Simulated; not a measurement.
# TiNi (Pm-3m): a series of runs

One crystal, TiNi, is run at these levels: PBE, revPBE; tasks: single point, relaxation of cell and atoms.

Everything below comes from runs of the program. Logs are shortened: lines on timing, memory, paths and dates and some standing lists are left out, and cuts for length are marked.

### 1 The crystal as given

The structure is cubic, space group Pm-3m (No. 221). Conventional cell: a = 2.988 Å, b = 2.988 Å, c = 2.988 Å, α = 90.00°, β = 90.00°, γ = 90.00°. Ni (site symmetry m-3m) has 8 Ti at 2.59 Å as nearest neighbours. Around Ti (site symmetry m-3m) lie 8 Ni at 2.59 Å.

The cell comes from a database or a generator and needn't be the stable form of this composition.

### 2 Single point, PBE, collinear spin, ferromagnetic start

File input.yaml:

```yaml
crystal:
  lattice:
    - [2.98806613, 0.0, 0.0]
    - [0.0, 2.98806613, 0.0]
    - [0.0, 0.0, 2.98806613]
  atoms:
    - { symbol: Ni, position: [0.0, 0.0, 0.0], spin: 1.0 }
    - { symbol: Ti, position: [0.5, 0.5, 0.5], spin: 1.0 }
kpoints:
  mp_grid: { grid: [9, 9, 9] }
scf:
  occupations: { method: gaussian, width: 0.012 }
hamiltonian:
  xc: pbe
  pseudopotentials: { kind: all_electron, lapw: { basis_error: 0.001 } }
magnetization:
  spin_polarized: true
output:
  forces: true
  stress: true
  eigenvalues: true
```

Potentials or basis: all-electron LAPW, scalar-relativistic.

On the command line:

```
$ dft run input.yaml --threads 2 --pin off --max-ram 6144MiB --backend cpu --events-out ev --progress --plain --runs-dir out
```

The program printed:

```text
Warning: RAYON_NUM_THREADS=2 ignored (pool sized by the plan → 2); use --threads N
LAPW: plane waves up to 8.567 Å⁻¹, error target 1.0e-3 eV per atom; small_component_spin mean_spin; Ti in spheres of 1.287 Å, 12 of its electrons in bands, Dirac shells []; Ni in spheres of 1.300 Å, 18 of its electrons in bands, Dirac shells [] (how accurate: hamiltonian.pseudopotentials.lapw.basis_error, Limitations)
Engine: dft, aarch64-unknown-linux-gnu
Pseudopotentials: kind: all_electron
Pseudopotential: Ni, LAPW, valence charge 18, lapw/all_electron/scalar/gaussian/Ni, Koelling and Harmon's equation, gaussian nucleus
Pseudopotential: Ti, LAPW, valence charge 12, lapw/all_electron/scalar/gaussian/Ti, Koelling and Harmon's equation, gaussian nucleus
Functional definition: PBE
  parameter kappa = 0.804
  parameter beta = 0.06672455060314922
  exchange = pbe_x(kappa = kappa, mu = beta*pi^2/3)
  correlation = pbe_c(beta = beta)
Crystal: 2 atoms, lattice volume = 26.679 Å³
Basis set: ecut = 279.63622744501384 eV, 257 PW (Γ), exchange–correlation at level 2
Bands: 20, of which v1, the nominal top of the filled ones, is band 15 counted from 1 (14 counted from 0)
Symmetry: 48 space group operations
Space group: Pm-3m (ITA 221), of the structure as read, at distance tolerance 3.0e-5 Å
Magnetic group: BNS 221.92 (UNI 1594), of the structure as read, at distance tolerance 3.0e-5 Å
k-points: 35 of 729
Non-local potential: Ni, projectors of the file, none
Non-local potential: Ti, projectors of the file, none
Initial density: superposition of atomic densities (chi_scale 0.1, normalization cell)
Starting moments: Σ|m| = 2 μB on 2 of 2 sites
Initial wavefunctions: plane waves of lowest kinetic energy (no species holds an atomic orbital)
Functional: x = pbe(κ = 0.804, μ = 0.2195149727645171), c = pbe(β = 0.06672455060314922)
iter 1 solved again at ethr=2.64e-3 eV; its pass at ethr=1.00e-1 eV (dr2=7.91e-1 eV) is discarded
SCF iter   1: F=—  HF=-64616.989945 eV  |F-HF|=—  |Δ(HF+E_count)|=         —  Δρ=3.67e-2 (↑3.67e-2 ↓3.65e-2)  dr2=7.89e-1  dr2_m=2.20e-1  M=0.607 μB ∫|m|=0.608 μB  β_m=0.30  ethr=2.64e-3  ⟨swp⟩=2.0  Hψ=9533  notcnv=0
Mixer restart at iter 1: flushing history
preconditioner: auto → none  [insulator: Δε(μ)=0.039 eV  Ē_g=5.096 eV  σ=0.012 eV  W_gap=0.96  n_scr=6 (ndim 8)  ℏωp=26.9 eV  f_vac=0.000  D(μ)=0.76/eV (n_scr^D=6)  ε∞_Penn≈28.9]
iter 2 solved again at ethr=3.13e-5 eV; its pass at ethr=2.63e-3 eV (dr2=9.39e-3 eV) is discarded
SCF iter   2: F=—  HF=-64616.932592 eV  |F-HF|=—  |Δ(HF+E_count)|=   5.74e-2  Δρ=2.32e-2 (↑2.32e-2 ↓2.01e-2)  dr2=9.41e-3  dr2_m=1.11e-1  M=0.583 μB ∫|m|=0.584 μB  β_m=0.43  ethr=3.13e-5  ⟨swp⟩=2.3  Hψ=7464  notcnv=0
SCF iter   3: F=—  HF=-64616.972474 eV  |F-HF|=—  |Δ(HF+E_count)|=   3.99e-2  Δρ=1.89e-2 (↑1.47e-2 ↓1.89e-2)  dr2=2.43e-1  dr2_m=3.73e-2  M=0.507 μB ∫|m|=0.507 μB  β_m=0.44  ethr=3.13e-5  ⟨swp⟩=3.1  Hψ=5113  notcnv=0
SCF iter   4: F=—  HF=-64616.903901 eV  |F-HF|=—  |Δ(HF+E_count)|=         —  Δρ=5.69e-3 (↑5.69e-3 ↓4.72e-3)  dr2=8.40e-3  dr2_m=4.99e-3  M=0.365 μB ∫|m|=0.365 μB  β_m=0.44  ethr=3.13e-5  ⟨swp⟩=3.1  Hψ=5118  notcnv=0
Mixer restart at iter 4: flushing history
SCF iter   5: F=—  HF=-64616.910340 eV  |F-HF|=—  |Δ(HF+E_count)|=         —  Δρ=4.97e-3 (↑4.63e-3 ↓4.97e-3)  dr2=2.71e-2  dr2_m=1.77e-3  M=0.360 μB ∫|m|=0.360 μB  β_m=0.44  ethr=2.80e-5  ⟨swp⟩=3.0  Hψ=4817  notcnv=0
the basis was enlarged: its passes take 870.0 KiB over the memory plan, 2 of 2 planned eigensolver slots
SCF iter   6: F=—  HF=-64616.895038 eV  |F-HF|=—  |Δ(HF+E_count)|=   1.53e-2  Δρ=2.67e-3 (↑2.67e-3 ↓2.50e-3)  dr2=4.52e-3  dr2_m=9.61e-4  M=0.359 μB ∫|m|=0.359 μB  β_m=0.48  ethr=2.80e-5  ⟨swp⟩=3.0  Hψ=4726  notcnv=0
SCF iter   7: F=—  HF=-64616.893749 eV  |F-HF|=—  |Δ(HF+E_count)|=   1.29e-3  Δρ=8.74e-4 (↑8.74e-4 ↓5.10e-4)  dr2=9.53e-5  dr2_m=8.59e-5  M=0.358 μB ∫|m|=0.358 μB  β_m=0.43  ethr=1.51e-5  ⟨swp⟩=2.1  Hψ=4351  notcnv=0
SCF iter   8: F=—  HF=-64616.893131 eV  |F-HF|=—  |Δ(HF+E_count)|=   6.18e-4  Δρ=1.16e-4 (↑1.16e-4 ↓5.08e-5)  dr2=1.39e-6  dr2_m=1.40e-6  M=0.355 μB ∫|m|=0.355 μB  β_m=0.71  ethr=3.18e-7  ⟨swp⟩=3.0  Hψ=4399  notcnv=0
SCF iter   9: F=—  HF=-64616.893131 eV  |F-HF|=—  |Δ(HF+E_count)|=   4.29e-7  Δρ=2.73e-5 (↑2.13e-5 ↓2.73e-5)  dr2=5.18e-8  dr2_m=1.40e-7  M=0.354 μB ∫|m|=0.354 μB  β_m=0.86  ethr=4.65e-9  ⟨swp⟩=3.0  Hψ=4556  notcnv=0
SCF iter  10: F=—  HF=-64616.893132 eV  |F-HF|=—  |Δ(HF+E_count)|=   3.94e-7  Δρ=7.01e-6 (↑6.58e-6 ↓7.01e-6)  dr2=8.90e-10  dr2_m=1.12e-8  M=0.354 μB ∫|m|=0.354 μB  β_m=0.93  ethr=1.73e-10  ⟨swp⟩=3.0  Hψ=4447  notcnv=0
SCF iter  11: F=—  HF=-64616.893132 eV  |F-HF|=—  |Δ(HF+E_count)|=   3.38e-8  Δρ=1.48e-6 (↑1.38e-6 ↓1.48e-6)  dr2=1.50e-11  dr2_m=4.96e-10  M=0.354 μB ∫|m|=0.354 μB  β_m=0.96  ethr=2.97e-12  ⟨swp⟩=3.0  Hψ=4537  notcnv=0
SCF iter  12: F=—  HF=-64616.893132 eV  |F-HF|=—  |Δ(HF+E_count)|=   2.10e-9  Δρ=1.73e-7 (↑1.33e-7 ↓1.73e-7)  dr2=6.04e-12  dr2_m=4.73e-12  M=0.354 μB ∫|m|=0.354 μB  β_m=0.95  ethr=1.21e-12 (applied; sched 1.00e-12)  ⟨swp⟩=3.0  Hψ=4171  notcnv=0
SCF iter  13: F=-64616.893132 eV  HF=-64616.893132 eV  |F-HF|=5.82e-11  |Δ(HF+E_count)|=  3.64e-11  Δρ=4.14e-8 (↑2.91e-8 ↓4.14e-8)  dr2=6.18e-13  dr2_m=2.21e-13  M=0.354 μB ∫|m|=0.354 μB  ethr=1.12e-12 (applied; sched 1.00e-12)  ⟨swp⟩=2.0  Hψ=3983  notcnv=0
SCF 1 converged in 13 iterations: F = -64616.893132 eV  dr2 = 6.18e-13
SCF converged after 13 iterations
Magnetization: 0.3539 μB (15.1770 up, 14.8230 down)
Absolute magnetization: 0.3539 μB (∫|ρ↑−ρ↓|)
Spin contamination: 0.0003 ħ² per cell (⟨S²⟩ above its minimum at these occupations)
Per-site moments (μB) at R_I (Å): [(0.15851691353962316, 1.3002896548775198), (0.15820826221683326, 1.287451483329987)]
Free energy (F): -64616.893132 eV
Harris-Foulkes:  -64616.893132 eV  (|F-HF|=5.82e-11)
Internal energy: -64616.893032 eV  (E = F + TS)
E sigma→0 (E₀):  -64616.893082 eV
Entropy (-TS):   -0.000100 eV (-0.050 meV/atom)
Fermi energy:    16.811985 eV
--- Per-component energies (eV) ---
  E_band       = -436.491626
  E_kinetic    = 65505.816100
  E_xc         = -2879.169637
  E_electrostatic = -127243.539495  (all electrons and nuclei)
  E_smearing   = -0.000100  (= −TS)
  E_closure    = 0.000000  (closes the sum)
  E_atoms      = -64602.376954  (free atoms, spherical and without spin; not in F)
  Σ components = -64616.893132   (vs F -64616.893132, Δ=0.00e0)
  Basis errors (estimates in eV, not in F): energy 2.0e-4 per atom: plane waves 1.7e-4 (9.0e-5 summed), levels above the bands 0.0e0, relativity 7.2e-9, radial functions 2.8e-5, core shells 7.2e-7; eigenvalues (radial functions only) 1.7e-6; not estimated: angular momenta, meshes, grids; target (lapw.basis_error) 1.0e-3; muffin-tin radii Ti 1.287 Å, Ni 1.300 Å
--- Forces (eV/Å), atoms counted from 1 ---
  atom   1  Ni     0.00000000     0.00000000     0.00000000
  atom   2  Ti    -0.00000000    -0.00000000    -0.00000000
  max |Σ_I F_I| component: 1.97e-30 eV/Å
--- Stress (GPa, compression-positive) ---
        3.792389       0.000000       0.000000
        0.000000       3.792389       0.000000
        0.000000       0.000000       3.792389
  P = ⅓ Tr σ = 3.7924 GPa (37.924 kbar)
--- Band table (eV; the first three rows and the last of 70) ---
  k-point 0 ↑: bands = ["-86.8197", "-47.2020", "-47.2020", "-47.2020", "-40.3834", "-16.4956", "-16.4956", "-16.4956", "8.9113", "12.8160", "12.8160", "14.7750", "14.7750", "14.7750", "17.1788", "17.1788", "19.3539", "19.3539", "19.3539", "25.4155"]
  k-point 1 ↑: bands = ["-86.8196", "-47.2038", "-47.2019", "-47.2019", "-40.3795", "-16.5311", "-16.4929", "-16.4929", "9.1525", "12.9127", "12.9133", "14.7585", "14.7585", "14.8085", "17.0783", "17.2152", "19.0444", "19.0444", "19.3135", "24.3210"]
  k-point 2 ↑: bands = ["-86.8194", "-47.2084", "-47.2015", "-47.2015", "-40.3696", "-16.6204", "-16.4863", "-16.4863", "9.8460", "13.1417", "13.1844", "14.7211", "14.7211", "14.8962", "16.7948", "17.2207", "18.3922", "18.3922", "19.2085", "22.4046"]
  k-point 34 ↓: bands = ["-86.6551", "-47.0550", "-47.0550", "-47.0550", "-40.1544", "-16.5694", "-16.5690", "-16.5690", "13.9221", "14.0185", "14.0185", "14.6186", "14.6648", "14.6648", "15.8094", "15.8094", "19.8648", "19.8648", "23.1693", "23.6639"]
```

Run time: 18 s. Hardware: 2 threads of Arm Neoverse V1, shared host; peak memory 0.42 GiB.

What came out:

| Property | Result |
| --- | --- |
| Free energy | -64616.8931 eV |
| Pressure | 3.8 GPa |
| Band gap on the k mesh | none (metal or under the smearing width) |
| Net moment | 0.35 μB per cell |
| Absolute moment | 0.35 μB per cell |
| Site moments | Ni +0.16; Ti +0.16 μB |

### 3 Single point, PBE, collinear spin, ferromagnetic start

Edit input.yaml of step 2 so:

```diff
@@ -11,3 +11,3 @@
 scf:
-  occupations: { method: gaussian, width: 0.012 }
+  occupations: { method: gaussian, width: 0.022 }
 hamiltonian:
```

Potentials or basis: all-electron LAPW, scalar-relativistic.

On the command line:

```
$ dft run input.yaml --threads 2 --pin off --max-ram 6144MiB --backend cpu --events-out ev --progress --plain --runs-dir out
```

Run time: 18 s. Hardware: 2 threads of Arm Neoverse V1, shared host; peak memory 0.42 GiB.

The run converged. Its results:

- Free energy: -64616.8932 eV
- Pressure: 3.8 GPa
- Band gap on the k mesh: none (metal or under the smearing width)
- Net moment: 0.35 μB per cell
- Absolute moment: 0.35 μB per cell
- Site moments: Ni +0.16; Ti +0.16 μB

Levels at points of the mesh, in eV from the Fermi level:
Spin up:
| k point | band 12 | band 13 | band 14 | band 15 | band 16 | band 17 | band 18 | band 19 |
| --- | --- | --- | --- | --- | --- | --- | --- | --- |
| (0.00, 0.00, 0.00) | -2.05 | -2.05 | -2.05 | 0.36 | 0.36 | 2.53 | 2.53 | 2.53 |
Spin down:
| k point | band 11 | band 12 | band 13 | band 14 | band 15 | band 16 | band 17 | band 18 |
| --- | --- | --- | --- | --- | --- | --- | --- | --- |
| (0.00, 0.00, 0.00) | -3.83 | -1.96 | -1.96 | -1.96 | 0.55 | 0.55 | 2.67 | 2.67 |

### 4 Relaxation of cell and atoms, revPBE, collinear spin, ferromagnetic start

Edit input.yaml of step 3 so:

```diff
@@ -11,5 +11,5 @@
 scf:
-  occupations: { method: gaussian, width: 0.022 }
+  occupations: { method: fermi_dirac, width: 0.05 }
 hamiltonian:
-  xc: pbe
+  xc: revpbe
   pseudopotentials: { kind: all_electron, lapw: { basis_error: 0.001 } }
@@ -20,2 +20,5 @@
   stress: true
-  eigenvalues: true
+relax:
+  f_tol: 0.005
+  max_steps: 60
+  cell: {}
```

Potentials or basis: all-electron LAPW, scalar-relativistic.

On the command line:

```
$ dft run input.yaml --threads 2 --pin off --max-ram 6144MiB --backend cpu --events-out ev --progress --plain --runs-dir out
```

The program printed:

```text
Warning: RAYON_NUM_THREADS=2 ignored (pool sized by the plan → 2); use --threads N
The last accepted step is kept in <dir> (removed where the run ends without a failure and the disk answers)
LAPW: plane waves up to 8.848 Å⁻¹, error target 1.0e-3 eV per atom; small_component_spin mean_spin; Ti in spheres of 1.245 Å, 18 of its electrons in bands, Dirac shells []; Ni in spheres of 1.265 Å, 18 of its electrons in bands, Dirac shells [] (how accurate: hamiltonian.pseudopotentials.lapw.basis_error, Limitations)
[... 3 set-up lines as earlier in the session ...]
Pseudopotential: Ti, LAPW, valence charge 18, lapw/all_electron/scalar/gaussian/Ti, Koelling and Harmon's equation, gaussian nucleus
Functional definition: revPBE
  parameter kappa = 1.245
[... 3 set-up lines as earlier in the session ...]
Crystal: 2 atoms, lattice volume = 26.679 Å³
Basis set: ecut = 298.24490927221024 eV, 305 PW (Γ), exchange–correlation at level 2
Bands: 23, of which v1, the nominal top of the filled ones, is band 18 counted from 1 (17 counted from 0)
[... 2 set-up lines as earlier in the session ...]
Magnetic group: BNS 221.92 (UNI 1594), of the structure as read, at distance tolerance 3.0e-5 Å
k-points: 35 of 729
[... 3 set-up lines as earlier in the session ...]
Starting moments: Σ|m| = 2 μB on 2 of 2 sites
[... 1 set-up line as earlier in the session ...]
Functional: x = revpbe(κ = 1.245, μ = 0.2195149727645171), c = pbe(β = 0.06672455060314922)
iter 1 solved again at ethr=1.94e-3 eV; its pass at ethr=1.00e-1 eV (dr2=6.98e-1 eV) is discarded
SCF iter   1: F=—  HF=-64623.218986 eV  |F-HF|=—  |Δ(HF+E_count)|=         —  Δρ=2.82e-2 (↑2.82e-2 ↓2.73e-2)  dr2=6.98e-1  dr2_m=9.36e-2  M=1.134 μB ∫|m|=1.136 μB  β_m=0.30  ethr=1.94e-3  ⟨swp⟩=2.0  Hψ=10510  notcnv=0
Mixer restart at iter 1: flushing history
preconditioner: auto → none  [metal: Δε(μ)=0.015 eV  Ē_g=5.239 eV  σ=0.050 eV  W_gap=0.08  n_scr=6 (ndim 8)  ℏωp=26.9 eV  f_vac=0.000  D(μ)=3.46/eV (n_scr^D=56)  sad-step TF]
SCF iter   2: F=—  HF=-64623.338194 eV  |F-HF|=—  |Δ(HF+E_count)|=   1.19e-1  Δρ=1.74e-2 (↑1.74e-2 ↓1.70e-2)  dr2=1.72e-1  dr2_m=4.84e-2  M=1.118 μB ∫|m|=1.121 μB  β_m=0.45  ethr=1.94e-3  ⟨swp⟩=2.0  Hψ=4830  notcnv=0
SCF iter   3: F=—  HF=-64623.626162 eV  |F-HF|=—  |Δ(HF+E_count)|=         —  Δρ=2.14e-2 (↑1.81e-2 ↓2.14e-2)  dr2=2.32e-1  dr2_m=6.71e-2  M=0.605 μB ∫|m|=0.607 μB  β_m=0.45  ethr=4.77e-4  ⟨swp⟩=2.0  Hψ=5039  notcnv=0
Mixer restart at iter 3: flushing history
SCF iter   4: F=—  HF=-64623.643826 eV  |F-HF|=—  |Δ(HF+E_count)|=   1.77e-2  Δρ=1.67e-2 (↑1.67e-2 ↓1.22e-2)  dr2=1.75e-1  dr2_m=2.50e-2  M=0.543 μB ∫|m|=0.547 μB  β_m=0.43  ethr=4.77e-4  ⟨swp⟩=3.0  Hψ=5126  notcnv=0
[... 57 lines left out ...]
basis re-selected at this cell: Δ(F+E_penalty+E_count) = +7.558e-7 eV, ΔP = -0.000 GPa vs the last step (what re-selecting the basis moved, after the strain that the cell walked since its last selection, with what the two solves' SCF thresholds leave and, on support functions, any second-order correction that the steps lacked; it is no measure of the basis error at this ecutwfc). This SCF's stress stands 1.86e-2 GPa from its target on what of the cell is left free (relax.cell.stress_tol is 5.00e-2 GPa) and its largest allowed force component is 9.86e-31 eV/Å (relax.f_tol is 5.00e-3 eV/Å): within both
SCF converged after 3 iterations
Magnetization: 0.0000 μB (18.0000 up, 18.0000 down)
Absolute magnetization: 0.0000 μB (∫|ρ↑−ρ↓|)
Spin contamination: 0.0000 ħ² per cell (⟨S²⟩ above its minimum at these occupations)
Per-site moments (μB) at R_I (Å): [(2.2019794130301307e-6, 1.2828206869985312), (2.541500210284653e-6, 1.2621871853973545)]
Free energy (F): -64623.598659 eV
Harris-Foulkes:  -64623.598659 eV  (|F-HF|=5.68e-10)
Internal energy: -64623.568152 eV  (E = F + TS)
E sigma→0 (E₀):  -64623.583405 eV
Entropy (-TS):   -0.030507 eV (-15.254 meV/atom)
Fermi energy:    16.100609 eV
--- Per-component energies (eV) ---
  E_band       = -2994.125403
  E_kinetic    = 65510.934332
  E_xc         = -2885.296027
  E_electrostatic = -127249.206456  (all electrons and nuclei)
  E_smearing   = -0.030507  (= −TS)
  E_closure    = 0.000000  (closes the sum)
  E_atoms      = -64609.799773  (free atoms, spherical and without spin; not in F)
  Σ components = -64623.598659   (vs F -64623.598659, Δ=0.00e0)
  Basis errors (estimates in eV, not in F): energy 2.0e-4 per atom: plane waves 1.7e-4 (9.5e-5 summed), levels above the bands 1.3e-28, relativity 1.2e-8, radial functions 2.2e-5, core shells 9.3e-8; eigenvalues (radial functions only) 7.7e-7; not estimated: angular momenta, meshes, grids; target (lapw.basis_error) 1.0e-3; muffin-tin radii Ti 1.262 Å, Ni 1.283 Å
--- Forces (eV/Å), atoms counted from 1 ---
  atom   1  Ni     0.00000000     0.00000000    -0.00000000
  atom   2  Ti     0.00000000     0.00000000    -0.00000000
  max |Σ_I F_I| component: 3.29e-30 eV/Å
--- Stress (GPa, compression-positive) ---
        0.018566       0.000000      -0.000000
        0.000000       0.018566      -0.000000
       -0.000000      -0.000000       0.018566
  P = ⅓ Tr σ = 0.0186 GPa (0.186 kbar)
--- Relaxed structure (3 steps of the walk, 3 accepted, 1 SCFs on fresh bases) ---
  F+E_penalty+E_count = -64623.59865873 eV   max|allowed force component| = 9.861e-31 eV/Å   (the final SCF, on the basis selected at the relaxed cell)
  cell:  # Å, volume = 27.8074 Å³
    - [3.029610313634364, -8.827178911774831e-35, 1.2839532962581572e-34]
    - [-8.827178911774831e-35, 3.029610313634364, 0.0]
    - [1.2839532962581572e-34, 0.0, 3.029610313634364]
  atoms:
    - { symbol: Ni, position: [3.2227030135829574e-35, -3.0212840752340344e-35, -8.056757533957406e-36] }
    - { symbol: Ti, position: [0.5, 0.5, 0.5] }
```

Run time: 49 s. Hardware: 2 threads of Arm Neoverse V1, shared host; peak memory 0.44 GiB.

What came out:

| Quantity | Value |
| --- | --- |
| Free energy | -64623.5987 eV |
| Relaxed volume | 13.90 Å³/atom |
| Relaxed cell | a = 3.030 Å, b = 3.030 Å, c = 3.030 Å, α = 90.00°, β = 90.00°, γ = 90.00° |
| Space group after relaxing (to 0.05 Å) | Pm-3m (No. 221) |
| Energy gained by relaxing | 11.6 meV/atom |
| Ionic steps | 4 |
| Pressure after relaxing | 0.0 GPa |
| Net moment | 0.00 μB per cell |
| Absolute moment | 0.00 μB per cell |

Step by step:
| step | energy change (eV) | largest force (eV/Å) | volume (Å³) |
| --- | --- | --- | --- |
| 1 | 0.0000 | 0.0000 | 26.68 |
| 2 | -0.0232 | 0.0000 | 27.76 |
| 3 | -0.0233 | 0.0000 | 27.81 |
| 4 | -0.0233 | 0.0000 | 27.81 |

Final structure:
```
CELL_PARAMETERS angstrom
3.02961 0.00000 0.00000
0.00000 3.02961 0.00000
0.00000 0.00000 3.02961
ATOMIC_POSITIONS crystal
Ni 0.00000 0.00000 0.00000
Ti 0.50000 0.50000 0.50000
```

Caveat: the starting moments weren't kept.

### 5 Overview

```csv
task,level,cell,cutoff (eV),smearing,gap on the mesh (eV),pressure (GPa),moment (μB)
single point,PBE,as given,280,gaussian 0.012 eV,none,3.8,0.35
single point,PBE,as given,280,gaussian 0.022 eV,none,3.8,0.35
relaxation of cell and atoms,revPBE,relaxed,-,fermi-dirac 0.05 eV,-,0.0,0.00
```

Alike in all rows: potentials or basis all-electron LAPW, scalar-relativistic; spin collinear, ferromagnetic start; k mesh 9 × 9 × 9; basis error allowed 0.001 eV/atom.

Caveats: the starting moments weren't kept (some runs).

Compare energies only between runs with the same functional and basis.
